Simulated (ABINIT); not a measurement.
# DySb (Fm-3m) in ABINIT: single point with PBEsol+U

Aim: the single point of DySb with PBEsol+U.

Everything below comes from runs of ABINIT 10.8.3 (patched build). Logs are shortened: lines on timing, memory, paths and dates and some standing lists are left out, and cuts for length are marked. The log counts tension as positive stress, the text compression.

## (1) The crystal as given

The structure is cubic, space group Fm-3m (No. 225). Conventional cell: a = 6.153 Å, b = 6.153 Å, c = 6.153 Å, α = 90.00°, β = 90.00°, γ = 90.00°. Around Dy (site symmetry m-3m) lie 6 Sb at 3.08 Å. Around Sb (site symmetry m-3m) lie 6 Dy at 3.08 Å.

## (2) Single point, PBEsol+U, collinear spin, ferromagnetic start

run.abi reads:

```
# Pseudopotentials
pp_dirpath "./"
pseudos "Dy.GGA_PBE-JTH.xml, Sb.GGA_PBE-JTH_sp.xml"

# Structure
acell 3*1.0
rprim
     0.0000000000     5.8137424224     5.8137424224
     5.8137424224     0.0000000000     5.8137424224
     5.8137424224     5.8137424224     0.0000000000
ntypat 2
znucl 66 51
natom 2
typat 1 2
xred
     0.0000000000     0.0000000000     0.0000000000
     0.5000000000     0.5000000000     0.5000000000

# Plane-wave basis
ecut 20.0
pawecutdg 40.0
pawxcdev 0

# k points
kptopt 1
ngkpt 6 6 6
nshiftk 1
shiftk 0.0 0.0 0.0

# Exchange and correlation
ixc -116133

# Bands and occupations
nband 21
occopt 3
tsmear 0.05 eV

# Spin
nsppol 2
spinat
     0.0000000000     0.0000000000     5.0000000000
     0.0000000000     0.0000000000     0.0000000000

# DFT+U
usepawu 2
lpawu 3 -1
upawu 7.0 0.0 eV
jpawu 0.5 0.0 eV

# SCF cycle
nstep 100
tolvrs 1.0e-9

# Output
iomode 3
prtwf 0
prtden 0
prteig 0
prtebands 0
enunit 1
```

Potentials or basis: JTH PAW PBE v2.0 sp.

Started as:

```
$ abinit run.abi > log 2>&1
```

run.abo:

```text
.Version 10.8.3 of ABINIT
 Symmetries : space group Fm -3 m (#225); Bravais cF (face-center cubic)
================================================================================
 Values of the parameters that define the memory need of the present run
     intxc =       0    ionmov =       0      iscf =      17    lmnmax =      32
     lnmax =       8     mgfft =      36  mpssoang =       4    mqgrid =    3001
     natom =       2  nloc_mem =       2    nspden =       2   nspinor =       1
    nsppol =       2      nsym =      48    n1xccc =       1    ntypat =       2
    occopt =       3   xclevel =       2
       mpw =        1688          nfft =       46656          nkpt =          16
 PAW method is used; the additional fine FFT grid is defined by:
   mgfftf=        48    nfftf =    110592
================================================================================
================================================================================

--------------------------------------------------------------------------------
------------- Echo of variables that govern the present computation ------------
--------------------------------------------------------------------------------
 -outvars: echo values of preprocessed input variables --------
            acell      1.0000000000E+00  1.0000000000E+00  1.0000000000E+00 Bohr
              amu      1.62500000E+02  1.21753000E+02
             ecut      2.00000000E+01 Hartree
           enunit           1
              ixc     -116133
            jpawu      1.83746611E-02  0.00000000E+00 Hartree
         kptrlatt        6    0    0      0    6    0      0    0    6
          kptrlen      4.93312403E+01
            lpawu           3      -1
            natom           2
            nband          21
            ngfft          36      36      36
          ngfftdg          48      48      48
             nkpt          16
           nspden           2
           nsppol           2
            nstep         100
             nsym          48
           ntypat           2
           occopt           3
        pawecutdg      4.00000000E+01 Hartree
         pawxcdev           0
           prtden           0
        prtebands           0
           prteig           0
            prtwf           0
            rprim      0.0000000000E+00  5.8137424224E+00  5.8137424224E+00
                       5.8137424224E+00  0.0000000000E+00  5.8137424224E+00
                       5.8137424224E+00  5.8137424224E+00  0.0000000000E+00
          spgroup         225
           spinat      0.0000000000E+00  0.0000000000E+00  5.0000000000E+00
                       0.0000000000E+00  0.0000000000E+00  0.0000000000E+00
           tolvrs      1.00000000E-09
           tsmear      1.83746611E-03 Hartree
            typat      1  2
            upawu      2.57245255E-01  0.00000000E+00 Hartree
          usepawu           2
           useylm           1
[... 184 lines left out ...]

 cartesian forces (hartree/bohr) at end:
    1     -0.00000000000000    -0.00000000000000    -0.00000000000000
    2     -0.00000000000000    -0.00000000000000    -0.00000000000000
 frms,max,avg= 0.0000000E+00 0.0000000E+00   0.000E+00  0.000E+00  0.000E+00 h/b

 cartesian forces (eV/Angstrom) at end:
    1     -0.00000000000000    -0.00000000000000    -0.00000000000000
    2     -0.00000000000000    -0.00000000000000    -0.00000000000000
 frms,max,avg= 0.0000000E+00 0.0000000E+00   0.000E+00  0.000E+00  0.000E+00 e/A
 length scales=  1.000000000000  1.000000000000  1.000000000000 bohr
              =  0.529177210544  0.529177210544  0.529177210544 angstroms
 Fermi (or HOMO) energy (eV) =  -8.47528   Average Vxc (eV)=  -9.97989
 Eigenvalues (   eV  ) for nkpt=  16  k points, SPIN UP:
 kpt#   1, nband= 21, wtk=  0.00463, kpt=  0.0000  0.0000  0.0000 (reduced coord)
 -54.01966  -30.12980  -30.12980  -30.12980  -18.13276  -13.01654  -12.03286  -12.03286
 -12.03286   -7.12871   -7.12871   -7.12871   -6.61254   -6.61254   -6.61254   -5.76330
  -5.76330   -5.02950   -5.02950   -5.02950   -4.14265
 prteigrs : prtvol=0 or 1, do not print more k-points.

 Eigenvalues (   eV  ) for nkpt=  16  k points, SPIN DOWN:
 kpt#   1, nband= 21, wtk=  0.00463, kpt=  0.0000  0.0000  0.0000 (reduced coord)
 -54.63267  -30.57499  -30.57499  -30.57499  -18.11178  -12.04905  -11.38326  -11.38326
 -11.38326   -8.43792   -8.43792   -8.43792   -7.05754   -7.05754   -7.05754   -6.73638
  -6.73638   -6.73638   -5.86764   -5.86764   -4.18882
 prteigrs : prtvol=0 or 1, do not print more k-points.

--- !EnergyTerms
iteration_state     : {dtset: 1, }
comment             : Components of total free energy in Hartree
kinetic             :  1.30670991325438E+01
hartree             :  4.59454159889527E+01
xc                  : -9.40607137230082E+00
Ewald energy        : -9.31634393588030E+01
psp_core            :  1.71783228316643E+01
local_psp           : -1.05846504550208E+02
PAW spherical_terms : -2.34935849234693E+01
internal            : -1.55718762251620E+02
'-kT*entropy'       : -3.35672090817016E-03
total_energy        : -1.55722118972529E+02
total_energy_eV     : -4.23741472640408E+03
...

--- !EnergyTermsDC
iteration_state     : {dtset: 1, }
comment             : '"Double-counting" decomposition of free energy'
band_energy         : -1.79553128332968E+01
Ewald energy        : -9.31634393588030E+01
psp_core            :  1.71783228316643E+01
xc_dc               : -4.59832698051217E+01
PAW spherical_terms : -1.57950524766374E+01
internal            : -1.55718751642195E+02
'-kT*entropy'       : -3.35672090817016E-03
total_energy_dc     : -1.55722108363103E+02
total_energy_dc_eV  : -4.23741443770690E+03
...

--- !EnergyTermsWithPAWCore
iteration_state     : {dtset: 1, }
comment             : 'Components of total free energy, including PAW core contributions'
Total energy        : -1.86325070148214E+04
Total energy DC     : -1.86325070042120E+04
Total energy (eV)   : -5.07016345111255E+05
Total energy DC (eV): -5.07016344822558E+05
...

 Cartesian components of stress tensor (hartree/bohr^3)
  sigma(1 1)= -3.24893652E-05  sigma(3 2)=  0.00000000E+00
  sigma(2 2)= -3.24893652E-05  sigma(3 1)=  0.00000000E+00
  sigma(3 3)= -3.24893652E-05  sigma(2 1)=  0.00000000E+00

-Cartesian components of stress tensor (GPa)         [Pressure=  9.5587E-01 GPa]
- sigma(1 1)= -9.55870127E-01  sigma(3 2)=  0.00000000E+00
- sigma(2 2)= -9.55870127E-01  sigma(3 1)=  0.00000000E+00
- sigma(3 3)= -9.55870127E-01  sigma(2 1)=  0.00000000E+00

== END DATASET(S) ==============================================================
================================================================================

 -outvars: echo values of variables after computation  --------
            acell      1.0000000000E+00  1.0000000000E+00  1.0000000000E+00 Bohr
           etotal     -1.5572210836E+02
            fcart     -0.0000000000E+00 -0.0000000000E+00 -0.0000000000E+00
                      -0.0000000000E+00 -0.0000000000E+00 -0.0000000000E+00
            rprim      0.0000000000E+00  5.8137424224E+00  5.8137424224E+00
                       5.8137424224E+00  0.0000000000E+00  5.8137424224E+00
                       5.8137424224E+00  5.8137424224E+00  0.0000000000E+00
           strten     -3.2489365236E-05 -3.2489365236E-05 -3.2489365236E-05
                       0.0000000000E+00  0.0000000000E+00  0.0000000000E+00
           xangst      0.0000000000E+00  0.0000000000E+00  0.0000000000E+00
                       3.0764999979E+00  3.0764999979E+00  3.0764999979E+00
             xred      0.0000000000E+00  0.0000000000E+00  0.0000000000E+00
                       5.0000000000E-01  5.0000000000E-01  5.0000000000E-01
 Calculation completed.
```

Wall time 4.3 min (1 thread of Arm Neoverse V1, shared host); peak memory 0.19 GiB.

What came out:

```
Free energy                                           : -4237.4144 eV
Pressure                                              : 1.0 GPa
Band gap on the k mesh                                : none (metal or under the smearing width)
Net moment                                            : -1.28 μB per cell
Site moments                                          : Dy -1.32; Sb +0.04 μB
Valence electrons inside the program's atomic spheres : Dy 17.61; Sb 2.44
```

Levels at points of the mesh, in eV from the Fermi level:
Spin up:
| k point | band 9 | band 10 | band 11 | band 12 | band 13 | band 14 | band 15 | band 16 |
| --- | --- | --- | --- | --- | --- | --- | --- | --- |
| (0.00, 0.00, 0.00) | -3.56 | 1.35 | 1.35 | 1.35 | 1.86 | 1.86 | 1.86 | 2.71 |
| (0.50, 0.00, 0.00) | -3.47 | -3.44 | -1.33 | -1.33 | 3.29 | 3.29 | 3.45 | 4.04 |
| (0.50, 0.50, 0.00) | -3.47 | -2.33 | -0.19 | -0.19 | 0.07 | 3.34 | 3.35 | 3.50 |
Spin down:
| k point | band 10 | band 11 | band 12 | band 13 | band 14 | band 15 | band 16 | band 17 | band 18 | band 19 |
| --- | --- | --- | --- | --- | --- | --- | --- | --- | --- | --- |
| (0.00, 0.00, 0.00) | 0.04 | 0.04 | 0.04 | 1.42 | 1.42 | 1.42 | 1.74 | 1.74 | 1.74 | 2.61 |
| (0.50, 0.00, 0.00) | -2.79 | -1.34 | -1.34 | -0.03 | -0.03 | 0.04 | 4.01 | 4.01 | 4.02 | 4.12 |
| (0.50, 0.50, 0.00) | -2.36 | -0.48 | -0.48 | -0.02 | -0.02 | 0.40 | 0.40 | 3.26 | 3.64 | 4.76 |

Eigenvalues of the final occupation matrices:
| site | spin | trace | eigenvalues |
| --- | --- | --- | --- |
| atom 1 | 1 | 3.95 | 0.00 0.00 0.00 0.99 0.99 0.99 0.99 |
| atom 1 | 2 | 5.26 | 0.44 0.44 0.44 0.98 0.98 0.98 0.99 |

Caveat: Libxc's GGAs can fail where the two spin gradients oppose each other; the magnetic or orbital state may not be the lowest; the PAW data sets were made with another functional, which shifts forces and pressure a little; spin-orbit coupling is left out, which moves the levels of the heavy elements; this set keeps more shells in the core, which shifts pressures and gaps; the moment fell far below its start of 5 μB, so a state of higher moment may lie lower in energy. The state reached can hang on the start; a lower one may exist.
